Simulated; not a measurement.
CaP2Pd2: competing structures

Level of theory: DFT PBE, scalar-relativistic, plane waves, PAW. Settings: cutoff 420 eV, Γ-centred meshes no coarser than 0.19 Å⁻¹ for metals and 0.3 Å⁻¹ for insulators (2π included), Gaussian smearing.

Temperature and zero-point effects are left out. Larger cells and other orderings weren't all tried, so the list isn't exhaustive. The k mesh leaves about 4 meV/atom of noise in metals. No run is spin-polarised.

| # | started from | space group | atoms | V (Å³/atom) | ΔE (meV/atom) | gap on mesh (eV) |
| --- | --- | --- | --- | --- | --- | --- |
| 1 | database cell | I4/mmm (No. 139) | 5 | 17.0 | 0 | 0.00 |
| 2 | sites of a reported YAl2Si2 cell, changed | P-3m1 (No. 164) | 5 | 18.8 | 99 | 0.00 |

The lowest structure: Space group I4/mmm (No. 139), tetragonal, a = 4.184 Å, c = 9.703 Å. Ca has 8 P at 3.15 Å and 8 Pd at 3.20 Å (next P at 3.76 Å); around P lie 1 P at 2.19 Å and 4 Pd at 2.48 Å; Pd is coordinated by 4 P at 2.48 Å, 4 Pd at 2.96 Å and 4 Ca at 3.20 Å. Its energy against the elements is -0.86 eV/atom. Energies over the elements count from the lowest elemental structures computed at the same level, with no empirical corrections.

Space group I4/mmm (No. 139). a = 4.184 Å, b = 4.184 Å, c = 9.703 Å, α = 90.00°, β = 90.00°, γ = 90.00°
```
atom  site  symmetry       x       y       z
  Ca    2a     4/mmm  0.0000  0.0000  0.0000
   P    4e       4mm  0.5000  0.5000  0.1129
  Pd    4d      -4m2  0.0000  0.5000  0.2500
```

The second: Space group P-3m1 (No. 164), trigonal, a = 4.046 Å, c = 6.616 Å. Ca is coordinated by 6 P at 2.96 Å and 6 Pd at 3.36 Å; P has 4 Pd at 2.39–2.41 Å and 3 Ca at 2.96 Å; Pd is coordinated by 4 P at 2.39–2.41 Å.

Time and hardware: 10 of the runs behind this took 4 s to 2.5 min of wall time each (median 47 s), on 1 to 2 threads of Arm Neoverse V1 or Intel Xeon Platinum 8488C (Sapphire Rapids), where recorded. Some hosts were shared, and the program was a development build.
